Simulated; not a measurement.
A plane-wave DFT run (scalar-relativistic PAW potentials unless the input names others): input and command.

```yaml
crystal:
  lattice:
    - [0.0, 3.6956254942, 3.6956254942]
    - [3.6956254942, 0.0, 3.6956254942]
    - [3.6956254942, 3.6956254942, 0.0]
  atoms:
    - { symbol: Ba, position: [0.4685506222, 0.531330699, 0.531330699] }
    - { symbol: S, position: [0.0044163186, -0.0041606701, -0.0041606701] }
    - { symbol: O, position: [-0.0634165911, 0.1799018035, 0.1799018035] }
    - { symbol: O, position: [0.7077786754, 0.0053285226, 0.0053285226] }
    - { symbol: O, position: [0.1913354875, 0.6611935555, 0.1264060895] }
    - { symbol: O, position: [0.1913354875, 0.1264060895, 0.6611935555] }
basis:
  ecutwfc: 420
kpoints:
  mp_grid: { grid: [6, 6, 6] }
hamiltonian:
  xc: pbe
scf:
  max_iter: 80
output:
  forces: true
  eigenvalues: true
  stress: true
```

```bash
dft run input.yaml --threads 2 --pin off --max-ram 5120MiB --backend cpu --events-out ev --progress --plain --runs-dir out
```

Problem. Will this input run?

Solution. The program refuses it, because of no occupation method (scf.occupations: {"method": "gaussian", "width": 0.05} → not typed). With the sound run's settings it is accepted.

Abridged log:
```
Error: YAML parse error: `scf.occupations.method` is required: fixed only where the cell keeps a band gap throughout the run, explicit beside scf.occupations.values (under evaluate: without them), else a smearing such as fermi_dirac (scf.occupations.width is optional; its entry in the input reference gives the default)
```